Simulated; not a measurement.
# AgI: stress in a strained cell

AgI is deformed so: zz strain of -3 %. What stress and forces result, by LAPW, PAW and all-electron datasets made for the crystal?

Computed with an electronic-structure code (DFT PBEsol, scalar-relativistic, unless a step's input says otherwise).

### 1 The structure to begin with

Symmetry: P4/nmm, No. 129, tetragonal system. The conventional cell has a = 4.580 Å, b = 4.580 Å, c = 6.000 Å, α = 90.00°, β = 90.00°, γ = 90.00°. Ag (site symmetry -4m2) has 4 I at 2.91 Å and 4 Ag at 3.24 Å as nearest neighbours. I (site symmetry 4mm) is surrounded by 4 Ag at 2.91 Å.

Coordinates:

```cif
data_structure
_symmetry_space_group_name_H-M 'P 1'
_symmetry_Int_Tables_number 1
_cell_length_a 4.5800
_cell_length_b 4.5800
_cell_length_c 6.0000
_cell_angle_alpha 90.000
_cell_angle_beta 90.000
_cell_angle_gamma 90.000
_cell_volume 125.86
loop_
_atom_site_label
_atom_site_type_symbol
_atom_site_fract_x
_atom_site_fract_y
_atom_site_fract_z
_atom_site_occupancy
Ag1 Ag 0.00000 0.00000 0.00000 1
Ag2 Ag 0.50000 0.50000 0.00000 1
I1 I 0.50000 0.00000 0.30000 1
I2 I 0.00000 0.50000 0.70000 1
```

Atoms are numbered in the order of the input: Ag1, Ag2, I3, I4.

### 2 After the deformation

Space group P4/nmm before, P4/nmm after.

### 3 LAPW, all electrons

input.yaml

```yaml
crystal:
  lattice:
    - [4.58, 0.0, 0.0]
    - [0.0, 4.58, 0.0]
    - [0.0, 0.0, 5.82]
  atoms:
    - { symbol: Ag, position: [0.0, 0.0, 0.0] }
    - { symbol: Ag, position: [0.5, 0.5, 0.0] }
    - { symbol: I, position: [0.5, 0.0, 0.3] }
    - { symbol: I, position: [0.0, 0.5, 0.7] }
kpoints:
  mp_grid: { grid: [5, 5, 4] }
  band_path:
    path:
      - [0.0, 0.0, 0.0]
      - [0.0, 0.5, 0.0]
      - [0.5, 0.5, 0.0]
      - [0.0, 0.0, 0.0]
      - [0.0, 0.0, 0.5]
      - [0.0, 0.5, 0.5]
      - [0.5, 0.5, 0.5]
      - [0.0, 0.0, 0.5]
      - [0.0, 0.5, 0.0]
    npoints: 5
scf:
  occupations: { method: fermi_dirac, width: 0.01 }
hamiltonian:
  xc: pbesol
  pseudopotentials: { kind: all_electron, lapw: { basis_error: 0.001 } }
output:
  forces: true
  stress: true
  eigenvalues: true
```

The run is started by

```bash
dft run input.yaml --threads 1 --pin off --max-ram 6144MiB --backend cpu --events-out ev --progress --plain --runs-dir out
```

The log of the run:

```text
LAPW: plane waves up to 7.841 Å⁻¹, error target 1.0e-3 eV per atom; small_component_spin mean_spin; Ag in spheres of 1.461 Å, 19 of its electrons in bands, Dirac shells []; I in spheres of 1.419 Å, 25 of its electrons in bands, Dirac shells []
Engine: dft
Pseudopotentials: kind: all_electron
Pseudopotential: Ag, LAPW, valence charge 19, Koelling and Harmon's equation, gaussian nucleus
Pseudopotential: I, LAPW, valence charge 25, Koelling and Harmon's equation, gaussian nucleus
Functional definition: PBEsol
  exchange = pbesol_x
  correlation = pbesol_c
Crystal: 4 atoms, lattice volume = 122.083 Å³
Basis set: ecut = 234.23645235543313 eV, 1019 PW (Γ), exchange–correlation at level 2
Bands: 53, of which v1, the nominal top of the filled ones, is band 44 counted from 1 (43 counted from 0)
Symmetry: 16 space group operations
Space group: P4/nmm (ITA 129), of the structure as read, at distance tolerance 5.0e-5 Å
k-points: 18 of 100
Non-local potential: Ag, projectors of the file, none
Non-local potential: I, projectors of the file, none
Initial density: superposition of atomic densities (chi_scale 0.1, normalization cell, long waves kept (reshape's long-wave potential 0.08 eV rms))
Initial wavefunctions: plane waves of lowest kinetic energy (no species holds an atomic orbital)
Functional: x = pbesol(κ = 0.804, μ = 0.12345679012345678), c = pbesol(β = 0.046)
iter 1 solved again at ethr=2.97e-4 eV; its pass at ethr=1.00e-1 eV (dr2=2.61e-1 eV) is discarded
SCF iter   1: F=—  HF=-676299.555237 eV  |F-HF|=—  |Δ(HF+E_count)|=         —  Δρ=1.12e-2  dr2=2.63e-1  ethr=2.97e-4  ⟨swp⟩=3.0  Hψ=6231  notcnv=0
preconditioner: auto → Resta (q_TF=auto, 2.583 Å⁻¹)  ε∞=5.2  [insulator: Δε(μ)=1.030 eV  Ē_g=9.789 eV  σ=0.010 eV  W_gap=1.00  n_scr=36 (ndim 8)  ℏωp=20.2 eV  f_vac=0.175  D(μ)=0.00/eV (n_scr^D=0)  ε∞_Penn≈5.2]
SCF iter   2: F=—  HF=-676299.364695 eV  |F-HF|=—  |Δ(HF+E_count)|=   1.91e-1  Δρ=4.42e-3  dr2=4.43e-2  ethr=2.97e-4  ⟨swp⟩=3.0  Hψ=3173  notcnv=0
SCF iter   3: F=—  HF=-676299.314212 eV  |F-HF|=—  |Δ(HF+E_count)|=   5.05e-2  Δρ=4.05e-3  dr2=3.04e-2  ethr=5.04e-5  ⟨swp⟩=3.0  Hψ=2958  notcnv=0
SCF iter   4: F=—  HF=-676299.308067 eV  |F-HF|=—  |Δ(HF+E_count)|=         —  Δρ=1.18e-3  dr2=3.05e-3  ethr=3.46e-5  ⟨swp⟩=2.0  Hψ=2918  notcnv=0
the basis was enlarged: its passes take 68.4 KiB over the memory plan, 1 of 1 planned eigensolver slots
iter 5 solved again at ethr=1.56e-7 eV; its pass at ethr=3.46e-6 eV (dr2=1.38e-4 eV) is discarded
SCF iter   5: F=—  HF=-676299.308117 eV  |F-HF|=—  |Δ(HF+E_count)|=   4.92e-5  Δρ=2.36e-4  dr2=1.38e-4  ethr=1.56e-7  ⟨swp⟩=2.0  Hψ=4836  notcnv=0
SCF iter   6: F=—  HF=-676299.308148 eV  |F-HF|=—  |Δ(HF+E_count)|=   3.16e-5  Δρ=1.01e-4  dr2=2.10e-5  ethr=1.56e-7  ⟨swp⟩=2.2  Hψ=2759  notcnv=0
SCF iter   7: F=—  HF=-676299.308156 eV  |F-HF|=—  |Δ(HF+E_count)|=   8.08e-6  Δρ=3.60e-5  dr2=3.33e-6  ethr=2.39e-8  ⟨swp⟩=2.9  Hψ=2785  notcnv=0
SCF iter   8: F=—  HF=-676299.308160 eV  |F-HF|=—  |Δ(HF+E_count)|=   3.84e-6  Δρ=1.12e-5  dr2=3.99e-7  ethr=3.79e-9  ⟨swp⟩=3.0  Hψ=2887  notcnv=0
SCF iter   9: F=-676299.308161 eV  HF=-676299.308161 eV  |F-HF|=5.82e-10  |Δ(HF+E_count)|=   3.85e-7  Δρ=4.70e-6  dr2=5.60e-8  ethr=4.54e-10  ⟨swp⟩=3.0  Hψ=2885  notcnv=0
SCF 1 converged in 9 iterations: F = -676299.308161 eV  dr2 = 5.60e-8
NSCF: frozen V_eff on 41 k-points
SCF converged after 9 iterations
Free energy (F): -676299.308161 eV
Harris-Foulkes:  -676299.308161 eV  (|F-HF|=5.82e-10)
Internal energy: -676299.308161 eV  (E = F + TS)
E sigma→0 (E₀):  -676299.308161 eV
Fermi energy:    10.220908 eV
--- Per-component energies (eV) ---
  E_band       = -3367.253074
  E_kinetic    = 712010.637082
  E_xc         = -17712.263052
  E_electrostatic = -1370597.682191  (all electrons and nuclei)
  E_smearing   = -0.000000  (= −TS)
  E_closure    = 0.000000  (closes the sum)
  E_atoms      = -676288.522541  (free atoms, spherical and without spin; not in F)
  Σ components = -676299.308161   (vs F -676299.308161, Δ=0.00e0)
  Basis errors (estimates in eV, not in F): energy 4.3e-4 per atom: plane waves 4.0e-4 (2.2e-4 summed), levels above the bands 0.0e0, relativity 1.4e-8, radial functions 3.0e-5, core shells 3.6e-7; eigenvalues (radial functions only) 1.3e-6; not estimated: angular momenta, meshes, grids; target (lapw.basis_error) 1.0e-3; muffin-tin radii Ag 1.461 Å, I 1.419 Å
--- Forces (eV/Å), atoms counted from 1 ---
  atom   1  Ag     0.00000000     0.00000000     0.00000000
  atom   2  Ag     0.00000000     0.00000000     0.00000000
  atom   3  I      0.00000000     0.00000000    -0.24543268
  atom   4  I      0.00000000     0.00000000     0.24543268
  max |Σ_I F_I| component: 0.00e0 eV/Å
--- Stress (GPa, compression-positive) ---
       -1.509721       0.000000       0.000000
        0.000000      -1.509721       0.000000
        0.000000       0.000000      -0.543487
  P = ⅓ Tr σ = -1.1876 GPa (-11.876 kbar)
--- Band table (eV; the first three rows and the last of 18) ---
  k-point 0: bands = ["-165.1548", "-165.1548", "-112.2344", "-112.2344", "-112.2103", "-112.2103", "-112.2103", "-112.2103", "-81.0141", "-81.0121", "-44.5642", "-44.5642", "-44.5442", "-44.5442", "-44.5426", "-44.5391", "-35.1407", "-35.1404", "-35.1365", "-35.1365", "-35.1358", "-35.1358", "-35.1163", "-35.1157", "-35.1143", "-35.1134", "-3.3359", "-2.6378", "4.7341", "5.3556", "5.3556", "5.3622", "5.6003", "5.9893", "5.9893", "6.6288", "6.8530", "6.9727", "7.2910", "7.6030", "7.6030", "8.8374", "9.6276", "9.6276", "10.8072", "12.7342", "13.5372", "14.8414", "14.8414", "15.8270", "18.5168", "19.0136", "19.1962"]
  k-point 1: bands = ["-165.1548", "-165.1548", "-112.2344", "-112.2344", "-112.2103", "-112.2103", "-112.2103", "-112.2103", "-81.0141", "-81.0121", "-44.5642", "-44.5642", "-44.5442", "-44.5442", "-44.5426", "-44.5391", "-35.1407", "-35.1404", "-35.1366", "-35.1366", "-35.1357", "-35.1357", "-35.1162", "-35.1158", "-35.1142", "-35.1134", "-3.2512", "-2.7316", "4.7673", "5.2520", "5.2520", "5.2523", "5.6008", "6.0809", "6.0809", "6.6456", "6.8529", "6.9328", "7.2910", "7.8259", "7.8259", "8.6423", "9.3171", "9.3171", "11.6881", "12.9185", "13.7200", "14.8692", "15.1117", "15.1117", "17.6889", "18.7957", "18.7957"]
  k-point 2: bands = ["-165.1548", "-165.1548", "-112.2344", "-112.2344", "-112.2103", "-112.2103", "-112.2103", "-112.2103", "-81.0141", "-81.0121", "-44.5642", "-44.5642", "-44.5442", "-44.5442", "-44.5426", "-44.5391", "-35.1407", "-35.1404", "-35.1366", "-35.1366", "-35.1357", "-35.1357", "-35.1160", "-35.1159", "-35.1142", "-35.1135", "-3.1105", "-2.8815", "4.8533", "5.0913", "5.1718", "5.1718", "5.6014", "6.1447", "6.1447", "6.6627", "6.8528", "6.8741", "7.2910", "8.2162", "8.2162", "8.5637", "8.8489", "8.8489", "13.0073", "13.2946", "13.5248", "14.0099", "15.4719", "15.4719", "16.5165", "17.9190", "17.9190"]
  k-point 17: bands = ["-165.1548", "-165.1548", "-112.2344", "-112.2344", "-112.2103", "-112.2103", "-112.2103", "-112.2103", "-81.0132", "-81.0130", "-44.5658", "-44.5639", "-44.5447", "-44.5428", "-44.5410", "-44.5406", "-35.1405", "-35.1404", "-35.1366", "-35.1366", "-35.1359", "-35.1359", "-35.1158", "-35.1158", "-35.1139", "-35.1138", "-2.8170", "-2.7914", "5.0760", "5.2755", "5.6253", "5.6450", "5.8890", "5.8902", "6.2270", "6.2645", "6.5665", "6.6575", "6.6872", "6.7242", "7.2534", "7.7663", "7.9203", "8.3994", "13.7066", "14.1774", "14.4214", "15.0886", "17.0201", "17.3535", "17.4216", "18.0534", "18.3999"]
```

Run time: 41 s. Hardware: 1 thread of Intel Xeon Platinum 8488C (Sapphire Rapids), shared host; peak memory 0.46 GiB.

In short: pressure -1.19 GPa; gap 1.18 eV, direct at Γ; largest force 0.245 eV/Å.

### 4 Frozen-core PAW

input.yaml

```yaml
crystal:
  lattice:
    - [4.58, 0.0, 0.0]
    - [0.0, 4.58, 0.0]
    - [0.0, 0.0, 5.82]
  atoms:
    - { symbol: Ag, position: [0.0, 0.0, 0.0] }
    - { symbol: Ag, position: [0.5, 0.5, 0.0] }
    - { symbol: I, position: [0.5, 0.0, 0.3] }
    - { symbol: I, position: [0.0, 0.5, 0.7] }
kpoints:
  mp_grid: { grid: [5, 5, 4] }
scf:
  occupations: { method: fermi_dirac, width: 0.01 }
hamiltonian:
  xc: pbesol
  pseudopotentials: { kind: paw }
output:
  forces: true
  stress: true
  eigenvalues: true
  efg: { contact_densities: true }
```

The run is started by

```bash
dft run input.yaml --threads 1 --pin off --max-ram 6144MiB --backend cpu --events-out ev --progress --plain --runs-dir out
```

The log of the run:

```text
Ag, I: output.efg is read without spin–orbit coupling, which moves field gradients at and beside such atoms by some per cent and up to a factor of two; PAW files take it under magnetization.noncollinear and magnetization.spin_orbit
[... 1 set-up line as earlier in the session ...]
Pseudopotentials: kind: paw
Pseudopotential: Ag, paw, valence charge 19, recommended cutoff 420 eV (normal)
Pseudopotential: I, paw, valence charge 17, recommended cutoff 420 eV (normal)
[... 3 set-up lines as earlier in the session ...]
Crystal: 4 atoms, lattice volume = 122.083 Å³
Basis set: ecut = 420 eV, 2371 PW (Γ), exchange–correlation on 64×64×80 points (8 copies of the dense FFT grid, shifted against one another)
Bands: 44, of which v1, the nominal top of the filled ones, is band 36 counted from 1 (35 counted from 0)
[... 2 set-up lines as earlier in the session ...]
k-points: 18 of 100
Non-local potential: Ag, projectors of the file, l = 0: 3, l = 1: 2, l = 2: 2, l = 3: 1
Non-local potential: I, projectors of the file, l = 0: 2, l = 1: 2, l = 2: 2, l = 3: 2
PAW form: soft (Blöchl's): semilocal exchange-correlation on the pseudo side does not see the compensation charge
PAW frozen core: Ag, regenerated for the run's functional, and the local potential with it (the file was generated under x = pbe(κ = 0.804, μ = 0.2195149727645171), c = pbe(β = 0.06672455060314922))
PAW frozen core: I, regenerated for the run's functional, and the local potential with it (the file was generated under x = pbe(κ = 0.804, μ = 0.2195149727645171), c = pbe(β = 0.06672455060314922))
PAW one-centre angular grid: Ag, 590 points (default); XC on 64 Gauss nodes
PAW one-centre angular grid: I, 590 points (default); XC on 64 Gauss nodes
Initial density: superposition of atomic densities (neutral atoms: chi_scale 0, normalization atom), corrected by the library's trained network
Initial wavefunctions: pseudopotential atomic-orbital guess
[... 1 set-up line as earlier in the session ...]
SCF iter   1: F=—  HF=-29909.786877 eV  |F-HF|=—  |Δ(HF+E_count)|=         —  Δρ=4.45e-3  dr2=2.43e-2  ethr=1.77e-3  ⟨swp⟩=8.1  Hψ=3474  notcnv=0
preconditioner: auto → Resta (q_TF=auto, 2.498 Å⁻¹)  ε∞=5.3  [insulator: Δε(μ)=1.136 eV  Ē_g=9.700 eV  σ=0.010 eV  W_gap=1.00  n_scr=28 (ndim 8)  ℏωp=20.2 eV  f_vac=0.132  D(μ)=0.00/eV (n_scr^D=0)  ε∞_Penn≈5.3]
SCF iter   2: F=—  HF=-29909.780450 eV  |F-HF|=—  |Δ(HF+E_count)|=   6.43e-3  Δρ=1.50e-3  dr2=3.96e-3  ethr=3.37e-5  ⟨swp⟩=2.2  Hψ=1326  notcnv=0  defer=47
SCF iter   3: F=—  HF=-29909.779762 eV  |F-HF|=—  |Δ(HF+E_count)|=   6.88e-4  Δρ=6.17e-4  dr2=6.30e-4  ethr=5.51e-6  ⟨swp⟩=2.4  Hψ=1162  notcnv=0  defer=29
automatic band count: iteration 3 solves 43 bands in place of 44: the levels show a gap, and the empty bands left out lie too high to hold charge; the band table lists the bands solved (type scf.n_extra_bands for more)
SCF iter   4: F=—  HF=-29909.779770 eV  |F-HF|=—  |Δ(HF+E_count)|=   7.64e-6  Δρ=1.65e-4  dr2=5.49e-5  ethr=8.75e-7  ⟨swp⟩=2.1  Hψ=1141  notcnv=0  defer=29
SCF iter   5: F=—  HF=-29909.779844 eV  |F-HF|=—  |Δ(HF+E_count)|=   7.40e-5  Δρ=5.98e-5  dr2=7.79e-6  ethr=7.63e-8  ⟨swp⟩=2.0  Hψ=1067  notcnv=0  defer=29
SCF iter   6: F=—  HF=-29909.779853 eV  |F-HF|=—  |Δ(HF+E_count)|=   9.06e-6  Δρ=1.42e-5  dr2=3.53e-7  ethr=1.08e-8  ⟨swp⟩=2.0  Hψ=1059  notcnv=0  defer=29
SCF iter   7: F=-29909.779854 eV  HF=-29909.779854 eV  |F-HF|=1.92e-8  |Δ(HF+E_count)|=   7.75e-7  Δρ=4.73e-6  dr2=2.48e-8  ethr=1.39e-10  ⟨swp⟩=10.6  Hψ=3449  notcnv=0
SCF 1 converged in 7 iterations: F = -29909.779854 eV  dr2 = 2.48e-8
SCF converged after 7 iterations
Free energy (F): -29909.779854 eV
Harris-Foulkes:  -29909.779854 eV  (|F-HF|=1.92e-8)
Internal energy: -29909.779854 eV  (E = F + TS)
E sigma→0 (E₀):  -29909.779854 eV
Fermi energy:    8.757462 eV
--- Per-component energies (eV) ---
  E_band       = -1465.426569
  E_kinetic    = 1433.335617
  E_local      = -10676.399635  (includes V_loc(G=0)·N_el)
  E_nonlocal   = -7.768857
  E_hartree    = 5084.641664
  E_xc         = -618.341104
  E_vxc        = -721.105192  (∫ρ·V_xc dr)
  E_paw        = -17146.530166  (= ΣΔE_a)
  E_vpaw       = -1662.776199  (= ΣTr[D̂ρ^β])
  E_aug_tail   = 0.000586  (compensation charges beyond the density's cutoff)
  E_ewald      = -7980.187720
  E_core_change = 1.469762  (= ΣΔE_core)
  E_smearing   = -0.000000  (= −TS)
  E_closure    = -0.000000  (closes the sum)
  Σ components = -29909.779854   (vs F -29909.779854, Δ=0.00e0)
--- Forces (eV/Å), atoms counted from 1 ---
  atom   1  Ag     0.00000000     0.00000000    -0.00000000
  atom   2  Ag     0.00000000     0.00000000     0.00000000
  atom   3  I      0.00000000     0.00000000    -0.24691407
  atom   4  I      0.00000000     0.00000000     0.24691407
  max |Σ_I F_I| component: 1.63e-19 eV/Å
--- Stress (GPa, compression-positive) ---
       -1.518906       0.000000       0.000000
        0.000000      -1.518906       0.000000
        0.000000       0.000000      -0.554236
  P = ⅓ Tr σ = -1.1973 GPa (-11.973 kbar)
--- PAW observables at the nuclei: V_zz in 10²¹ V/m², potentials from the cell's mean, atoms counted from 1 ---
  atom   1  Ag V_zz =    -0.304168   η = 0.0000   by run symmetry: allowed
            electrostatic potential = -7475.115759 V   contact ρ = 946957.511733 e/Å³
  atom   2  Ag V_zz =    -0.304168   η = 0.0000   by run symmetry: allowed
            electrostatic potential = -7475.115759 V   contact ρ = 946957.511733 e/Å³
  atom   3  I  V_zz =    +8.512712   η = 0.0000   by run symmetry: allowed
            electrostatic potential = -8888.927058 V   contact ρ = 1601689.642590 e/Å³
  atom   4  I  V_zz =    +8.512712   η = 0.0000   by run symmetry: allowed
            electrostatic potential = -8888.927058 V   contact ρ = 1601689.642590 e/Å³
--- Band table (eV; the first three rows and the last of 18) ---
  k-point 0: bands = ["-82.4780", "-82.4760", "-46.0293", "-46.0293", "-46.0094", "-46.0094", "-46.0066", "-46.0032", "-36.6089", "-36.6085", "-36.6037", "-36.6037", "-36.6029", "-36.6029", "-36.5809", "-36.5803", "-36.5790", "-36.5781", "-4.7984", "-4.1003", "3.2708", "3.8934", "3.8934", "3.8996", "4.1381", "4.5268", "4.5268", "5.1673", "5.3910", "5.5105", "5.8290", "6.1403", "6.1403", "7.3735", "8.1646", "8.1646", "9.3434", "11.2705", "12.0733", "13.3786", "13.3786", "14.3644", "17.0530"]
  k-point 1: bands = ["-82.4780", "-82.4760", "-46.0293", "-46.0293", "-46.0094", "-46.0094", "-46.0066", "-46.0032", "-36.6089", "-36.6085", "-36.6037", "-36.6037", "-36.6029", "-36.6029", "-36.5808", "-36.5804", "-36.5790", "-36.5782", "-4.7137", "-4.1942", "3.3041", "3.7896", "3.7897", "3.7897", "4.1387", "4.6186", "4.6186", "5.1842", "5.3909", "5.4705", "5.8290", "6.3630", "6.3630", "7.1784", "7.8541", "7.8541", "10.2242", "11.4549", "12.2562", "13.4062", "13.6490", "13.6490", "16.2257"]
  k-point 2: bands = ["-82.4780", "-82.4760", "-46.0293", "-46.0293", "-46.0094", "-46.0094", "-46.0066", "-46.0032", "-36.6089", "-36.6085", "-36.6037", "-36.6037", "-36.6028", "-36.6028", "-36.5807", "-36.5805", "-36.5790", "-36.5782", "-4.5730", "-4.3441", "3.3903", "3.6284", "3.7094", "3.7094", "4.1392", "4.6825", "4.6825", "5.2014", "5.3908", "5.4117", "5.8290", "6.7530", "6.7530", "7.0999", "7.3860", "7.3860", "11.5428", "11.8308", "12.0617", "12.5468", "14.0093", "14.0093", "15.0532"]
  k-point 17: bands = ["-82.4771", "-82.4769", "-46.0309", "-46.0290", "-46.0098", "-46.0079", "-46.0050", "-46.0047", "-36.6086", "-36.6086", "-36.6038", "-36.6037", "-36.6031", "-36.6030", "-36.5804", "-36.5804", "-36.5787", "-36.5786", "-4.2795", "-4.2539", "3.6128", "3.8123", "4.1623", "4.1820", "4.4263", "4.4280", "4.7655", "4.8026", "5.1048", "5.1959", "5.2245", "5.2613", "5.7907", "6.3027", "6.4577", "6.9362", "12.2429", "12.7138", "12.9578", "13.6250", "15.5576", "15.8912", "15.9586"]
```

Wall time 6.8 s (1 thread of Intel Xeon Platinum 8488C (Sapphire Rapids), shared host); peak memory 0.5 GiB.

Read from it: pressure -1.20 GPa; gap on the k mesh 1.18 eV; largest force 0.247 eV/Å; Vzz Ag1 -0.30 (η = 0.00), I3 8.51 (η = 0.00) (10²¹ V/m²).

(Part 1 of 2 ends here.)
